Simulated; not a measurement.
# Relaxing TiPbO₃

Computed with an electronic-structure code, DFT PBE, scalar-relativistic, plane waves, PAW. Cutoff 420 eV, Γ-centred k mesh, Gaussian smearing, no spin polarisation in the final step.

A relaxed cell is given with its space group left out.

```yaml
crystal:
  lattice:
    - [3.96652, 0.00000, 0.00000]
    - [0.00000, 3.96652, 0.00000]
    - [0.00000, 0.00000, 3.96652]
  atoms:
    - { symbol: Ti, position: [0.50000, 0.50000, 0.50000] }
    - { symbol: Pb, position: [0.00000, 0.00000, 0.00000] }
    - { symbol: O, position: [0.50000, 0.00000, 0.50000] }
    - { symbol: O, position: [0.50000, 0.50000, 0.00000] }
    - { symbol: O, position: [0.00000, 0.50000, 0.50000] }
```

Formation energies are uncorrected and refer to the elements' standard structures at the same level (O₂ as a molecule).

Question: What space group does it have?

Answer: Pm-3m (No. 221). Conventional cell: a = 3.967 Å. Around Ti lie 6 O at 1.98 Å; around Pb lie 12 O at 2.80 Å; around O lie 2 Ti at 1.98 Å.

Question: What is its formation energy per atom?

Answer: -2.271 eV/atom.

Question: Is it a metal?

Answer: No, the gap on the 8×8×8 mesh is 1.66 eV.

The final run used a 8×8×8 mesh on its 5-atom cell and 0.02 eV smearing. Spin–orbit coupling is left out.

Symmetry holds off the tilts and polar distortions that many cubic perovskites undergo.

Cost: 2 runs of about 0.089 core-minutes in all, on AMD EPYC 9R45 (Zen 5) (shared hosts).